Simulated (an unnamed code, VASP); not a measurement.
# Two plane-wave programs on Mg3Sb2

The input INCAR:

```
SYSTEM = Mg3Sb2
ALGO = Fast
EDIFF = 1E-6
EDIFFG = -0.01
ENCUT = 600
IBRION = 2
ISIF = 3
ISMEAR = -1
LASPH = .TRUE.
LCHARG = .FALSE.
LREAL = .FALSE.
LWAVE = .FALSE.
NELM = 80
NSW = 60
PREC = Accurate
SIGMA = 0.05
```

File KPOINTS:

```
k-points
0
G
  7 7 4
  0 0 0
```

The input POSCAR:

```
Mg3Sb2
1.0
    4.5820000000      0.0000000000      0.0000000000
   -2.2910000000      3.9681284001      0.0000000000
    0.0000000000      0.0000000000      7.2440000000
Sb Mg
2 3
Direct
    0.6666666667      0.3333333333      0.7650000000
    0.3333333333      0.6666666667      0.2350000000
    0.0000000000      0.0000000000      0.0000000000
    0.6666666667      0.3333333333      0.3700000000
    0.3333333333      0.6666666667      0.6300000000
```

The input input.yaml:

```yaml
crystal:
  lattice:
    - [4.582, 0.0, 0.0]
    - [-2.291, 3.9681284001, 0.0]
    - [0.0, 0.0, 7.244]
  atoms:
    - { symbol: Sb, position: [0.6666666667, 0.3333333333, 0.765] }
    - { symbol: Sb, position: [0.3333333333, 0.6666666667, 0.235] }
    - { symbol: Mg, position: [0.0, 0.0, 0.0] }
    - { symbol: Mg, position: [0.6666666667, 0.3333333333, 0.37] }
    - { symbol: Mg, position: [0.3333333333, 0.6666666667, 0.63] }
hamiltonian:
  xc: lda
  pseudopotentials: { kind: paw }
kpoints:
  mp_grid: { grid: [7, 7, 4] }
scf:
  occupations: { method: fermi_dirac, width: 0.05 }
output:
  forces: true
  stress: true
  eigenvalues: true
relax:
  f_tol: 0.01
  max_steps: 40
  cell: { stress_tol: 0.05 }
```

Alike in both runs: task relaxation of cell and atoms; functional LDA; k mesh 7 × 7 × 4; occupations fermi-dirac, width 0.05 eV; no spin polarisation.

```csv
,VASP,unnamed code
version,VASP 6.6.1,unnamed code
potentials or method,"VASP PAW LDA potentials, release 64 (Sb, Mg)",unnamed-code PAW
plane-wave cutoff (eV),600,420
valence electrons in the cell,16,60
```

VASP gave:

| Property | Result |
| --- | --- |
| gap on the k mesh at the Fermi level, each at its own relaxed structure (eV) | 0.18 |
| relaxed volume (Å³/atom) | 24.96 |
| relaxed cell length with the largest relative difference (Å) | 4.502 |
| energy change over the relaxation (meV/atom) | -16 |

Question: Estimate the unnamed code's values.

Answer: gap on the k mesh at the Fermi level, each at its own relaxed structure (eV): 0.20; relaxed volume (Å³/atom): 24.94; relaxed cell length with the largest relative difference (Å): 4.501; energy change over the relaxation (meV/atom): -15.

The two sets of potentials don't hold the same shells in valence.

Caveats: spin-orbit coupling is left out, which moves the levels of the heavy elements; an odd mesh through Γ misses points on the zone boundary, where band edges often lie (VASP); odd divisions of the mesh miss points on the zone boundary, where band edges often lie, so the gap on the mesh can be too wide (unnamed code); the plane-wave basis is chosen anew once the cell has moved, so the energies of steps on either side of that aren't comparable (unnamed code); the PAW data sets come from PBE, with cores solved anew for the run's functional, which leaves a small shift of forces and pressure (unnamed code). LDA usually gives volumes a few per cent too small.

How long it took:

|  | VASP | unnamed code |
| --- | --- | --- |
| wall time | not given | 22 s |
| run on | 1 core | 2 threads |
| processor | AMD EPYC 7R13 (Zen 3) | Arm Neoverse V1 |
| launch command | `mpirun -np 1 vasp_std > vasp.out` | `dft run input.yaml --threads 2 --pin off --max-ram 5632MiB --backend cpu --events-out ev --progress --plain --runs-dir out` |

Each time is that of a single run on a shared host, so it is rough. The unnamed code's time covers its whole relaxation, of 5 steps. The unnamed code was a development build.
